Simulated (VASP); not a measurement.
# HfO2 (Fm-3m) in VASP: notebook, part 2 of 2

VASP 6.6.1. Earlier steps stand in the parts before.

**4. Single point, PBE+U**

Input file INCAR:

```
PREC = Accurate
ENCUT = 520
EDIFF = 1E-6
ISMEAR = -1
SIGMA = 0.1
LREAL = F
LASPH = T
NELM = 150
ALGO = Normal
ISIF = 2
LWAVE = F
LCHARG = F
LMAXMIX = 4
LDAU = T
LDAUTYPE = 2
LDAUL = 2 -1
LDAUU = 5.3 0
LDAUJ = 0 0
LDAUPRINT = 1
GGA = PE
NBANDS = 18
```

Input file KPOINTS:

```
Automatic mesh
0
Gamma
  9 9 9
```

Input file POSCAR:

```
HfO2
1.0
    0.0000000000      2.5575000000      2.5575000000
    2.5575000000      0.0000000000      2.5575000000
    2.5575000000      2.5575000000      0.0000000000
Hf O
1 2
Direct
    0.0000000000      0.0000000000      0.0000000000
    0.7500000000      0.7500000000      0.7500000000
    0.2500000000      0.2500000000      0.2500000000
```

Potentials or basis: VASP PAW PBE potentials, release 64 (Hf_pv, O).

On the command line:

```console
> cat potpaw_PBE.64/Hf_pv/POTCAR potpaw_PBE.64/O/POTCAR > POTCAR
> mpirun -np 1 vasp_std > vasp.out
```

OUTCAR:

```text
PREC = Accurate
   ENCUT = 520
   EDIFF = 1E-6
   ISMEAR = -1
   LREAL = F
   LASPH = T
   NELM = 150
   ISIF = 2
   GGA = PE

 ion  position               nearest neighbor table
   1  0.000  0.000  0.000-   2 2.21   2 2.21   2 2.21   2 2.21   3 2.21   3 2.21   3 2.21   3 2.21

   2  0.750  0.750  0.750-   1 2.21   1 2.21   1 2.21   1 2.21
   3  0.250  0.250  0.250-   1 2.21   1 2.21   1 2.21   1 2.21

  LATTYP: Found a face centered cubic cell.
 ALAT       =     5.1150000000

  Lattice vectors:

 A1 = (   0.0000000000,   2.5575000000,   2.5575000000)
 A2 = (   2.5575000000,   0.0000000000,   2.5575000000)
 A3 = (   2.5575000000,   2.5575000000,   0.0000000000)

Analysis of symmetry for initial positions (statically):
=====================================================================
 Subroutine PRICEL returns:
 Original cell was already a primitive cell.

 Routine SETGRP: Setting up the symmetry group for a
 face centered cubic supercell.

 Subroutine GETGRP returns: Found 48 space group operations
 (whereof 48 operations were pure point group operations)
 out of a pool of 48 trial point group operations.

The static configuration has the point symmetry O_h .

Analysis of symmetry for dynamics (positions and initial velocities):
=====================================================================
 Subroutine PRICEL returns:
 Original cell was already a primitive cell.

 Routine SETGRP: Setting up the symmetry group for a
 face centered cubic supercell.

[... 171 lines left out ...]
  o =  0.0484  v =  0.0000  0.0000  0.0000  0.0000  0.0000  0.0000 -0.0000  1.0000  0.0000 -0.0054      0.0000  0.0000  0.0000  0.0000  0.0000  0.0000  0.0000  0.0000  0.0000  0.0000
  o =  0.0484  v =  0.0000 -0.0000  1.0000  0.0000 -0.0054  0.0000  0.0000  0.0000  0.0000  0.0000      0.0000  0.0000  0.0000  0.0000  0.0000  0.0000  0.0000  0.0000  0.0000  0.0000
  o =  0.1623  v =  0.0000  0.9954  0.0000 -0.0963 -0.0000  0.0000  0.0000  0.0000  0.0000  0.0000      0.0000  0.0000  0.0000  0.0000  0.0000  0.0000  0.0000  0.0000  0.0000  0.0000
  o =  0.1623  v =  0.0000  0.0000  0.0000  0.0000  0.0000  0.0000  0.9954  0.0000 -0.0963 -0.0000      0.0000  0.0000  0.0000  0.0000  0.0000  0.0000  0.0000  0.0000  0.0000  0.0000
  o =  0.1623  v =  1.0000  0.0000  0.0000  0.0000  0.0000  0.0000  0.0000  0.0000  0.0000  0.0000      0.0000  0.0000  0.0000  0.0000  0.0000  0.0000  0.0000  0.0000  0.0000  0.0000
  o =  0.1623  v =  0.0000  0.0000  0.0000  0.0000  0.0000  1.0000  0.0000  0.0000  0.0000  0.0000      0.0000  0.0000  0.0000  0.0000  0.0000  0.0000  0.0000  0.0000  0.0000  0.0000
  o =  0.1623  v =  0.0000  0.0000  0.0000  0.0000  0.0000  0.0000 -0.0963  0.0000 -0.9954  0.0000      0.0000  0.0000  0.0000  0.0000  0.0000  0.0000  0.0000  0.0000  0.0000  0.0000
  o =  0.1623  v =  0.0000 -0.0963  0.0000 -0.9954  0.0000  0.0000  0.0000  0.0000  0.0000  0.0000      0.0000  0.0000  0.0000  0.0000  0.0000  0.0000  0.0000  0.0000  0.0000  0.0000

 number of electron      21.9999993 magnetization

 Free energy of the ion-electron system (eV)
  ---------------------------------------------------
  ext. energy  EPLUGINS =         0.00000000
  ---------------------------------------------------
  free energy    TOTEN  =       -27.40012118 eV

  energy without entropy =      -27.40012118  energy(sigma->0) =      -27.40012118

 E-fermi :   6.3989     XC(G=0): -11.7001

 val. band max:        4.3704326174   @ k =  -0.4444   0.4444   0.0000
 cond. band min:       8.8699395367   @ k =   0.4444   0.4444   0.0000
 fundamental gap:      4.4995069193
 Fermi energy:         6.3989446421

 k-point     1 :       0.0000    0.0000    0.0000
  band No.  band energies     occupation
      1     -26.2786      2.00000
      2     -26.2786      2.00000
      3     -26.2786      2.00000
      4     -14.2249      2.00000
      5     -11.2447      2.00000
      6      -0.4919      2.00000
[... 481 lines left out ...]
      5     -12.2740      2.00000
      6      -1.7342      2.00000
[... 10 lines left out ...]
     17      15.9763      0.00000
     18      16.6914      0.00000

 [... further k-points ...]
[... 5 lines left out ...]
  --------------------------------------------------------------------------------------
  -------------------------------------------------------------------------------------
  Total        1.7070750      1.7070750      1.7070750     -0.0000000      0.0000000     -0.0000000
  in kB       81.7497181     81.7497181     81.7497181     -0.0000000      0.0000000     -0.0000000
  external PRESSURE =      81.7497181 kB  Pullay stress =       0.0000000 kB

 VOLUME and BASIS-vectors are now :
 -----------------------------------------------------------------------------
  energy-cutoff  :      520.00
  volume of cell :       33.46
      direct lattice vectors                 reciprocal lattice vectors
     0.000000000  2.557500000  2.557500000    -0.195503421  0.195503421  0.195503421
     2.557500000  0.000000000  2.557500000     0.195503421 -0.195503421  0.195503421
     2.557500000  2.557500000  0.000000000     0.195503421  0.195503421 -0.195503421

 POSITION                                       TOTAL-FORCE (eV/Angst)
 -----------------------------------------------------------------------------------
      0.00000      0.00000      0.00000        -0.000000     -0.000000     -0.000000
      3.83625      3.83625      3.83625        -0.000000     -0.000000      0.000000
      1.27875      1.27875      1.27875         0.000000      0.000000     -0.000000
 -----------------------------------------------------------------------------------
    total drift:                                0.000000      0.000000      0.000000

  FREE ENERGIE OF THE ION-ELECTRON SYSTEM (eV)
  ---------------------------------------------------
  free  energy   TOTEN  =       -27.4001211777 eV

  energy  without entropy=      -27.4001211775  energy(sigma->0) =      -27.40012118
```

Wall time 18 s (1 thread of Intel Xeon Platinum 8488C (Sapphire Rapids), shared host); peak memory 0.17 GiB.

What came out:

```
Free energy            : -27.4001 eV
Pressure               : 8.2 GPa
Band gap on the k mesh : 4.50 eV, indirect (least direct gap 4.62 eV)
```

Levels at points of the mesh, in eV from the valence-band top:
```tsv
k point	band 8	band 9	band 10	band 11	band 12	band 13	band 14	band 15
(0.00, 0.00, 0.00)	-4.86	-0.57	-0.57	-0.57	5.12	5.12	5.40	10.85
```

Eigenvalues of the final occupation matrices:
| site | spin | trace | eigenvalues |
| --- | --- | --- | --- |
| site 1 d | 1 | 0.58 | 0.05 0.05 0.16 0.16 0.16 |
| site 1 d | 2 | 0.58 | 0.05 0.05 0.16 0.16 0.16 |

Caveat: spin-orbit coupling is left out, which moves the levels of the heavy elements; an odd mesh through Γ misses points on the zone boundary, where band edges often lie.

**5. Overview**

```tsv
task	level	U	cell	k mesh	cutoff (eV)	smearing	exchange at q = 0	grid for exact exchange (PRECFOCK)	mesh quality	gap on the mesh (eV)	pressure (GPa)
relaxation of cell and atoms	B3LYP5	-	relaxed	5 × 5 × 5	600	fermi-dirac 0.05 eV	truncated	Normal	coarse	5.97	-0.1
single point	PBEsol+D4	-	as given	9 × 9 × 9	520	gaussian 0.05 eV	-	-	not flagged	3.71	-15.3
single point	PBE+U	Hf d U = 5.3 eV	as given	9 × 9 × 9	520	fermi-dirac 0.1 eV	-	-	not flagged	4.50	8.2
```

Alike in all rows: potentials or basis VASP PAW PBE potentials, release 64 (Hf_pv, O); no spin polarisation.

Caveats: some runs use coarse meshes; spin-orbit coupling is left out, which moves the levels of the heavy elements; an odd mesh through Γ misses points on the zone boundary, where band edges often lie; the PAW data sets were made with another functional, which shifts forces and pressure a little (some runs); so large a pressure means that the cell lies far from this level's equilibrium, or that cutoff or potentials fall short (some runs); the potentials were made for another functional, which shifts forces and pressure (some runs).

Total energies depend on the potentials used, so only differences within one code and one set of settings carry meaning.
